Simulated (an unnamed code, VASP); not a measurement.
One calculation of CsI, two programs

```
Cs I
1.0
     4.50332    0.00000    0.00000
     0.00000    4.50332    0.00000
     0.00000    0.00000    4.50332
Cs I
1 1
Cartesian
  0.0000 0.0000 0.0000
  2.2517 2.2517 2.2517
```

Alike in both runs: functional PBEsol; k mesh 6 × 6 × 6; occupations gaussian, width 0.02 eV; no spin polarisation.

The unnamed code relaxed the structure, and its values are those at the end. VASP's run is a single point on that final structure, the one shown.

```csv
,VASP,unnamed code
version,VASP 6.6.1,unnamed code
potentials or method,"VASP PAW PBE potentials, release 64 (Cs_sv, I)","scalar-relativistic, plane waves, PAW"
plane-wave cutoff (eV),520,420
valence electrons in the cell,16,26
```

|  | VASP | unnamed code | unnamed code less VASP |
| --- | --- | --- | --- |
| gap on the k mesh at the Fermi level (eV) | 3.84 | 3.85 | +0.014 |
| least direct gap on the mesh (eV) | 3.92 | 3.93 | +0.010 |
| pressure (GPa) | 0.1 | 0.0 | -0.05 |

The two sets of potentials don't hold the same shells in valence.

Caveats: the PAW data sets were made with another functional, which shifts forces and pressure a little (VASP); spin-orbit coupling is left out, which moves the levels of the heavy elements. A k mesh can miss the band edges. PBEsol gaps usually lie below the measured ones, often by a third to a half.

Cost of the runs:

|  | unnamed code | VASP |
| --- | --- | --- |
| wall time | 10 s | not given |
| run on | 1 thread | 1 core |
| processor | Intel Xeon Platinum 8259CL (Skylake/Cascade Lake) | AMD EPYC 9R45 (Zen 5) |
| launch command | `dft run input.yaml --threads 1 --pin off --max-ram 1228MiB --backend cpu --events-out ev --progress --plain --runs-dir out` | `mpirun -np 1 vasp_std > vasp.out` |

Each time is that of a single run on a host shared with other jobs, which can slow it. The unnamed code's time covers its whole relaxation, of 4 steps. The unnamed code was a development build. These times show the scale of the cost.
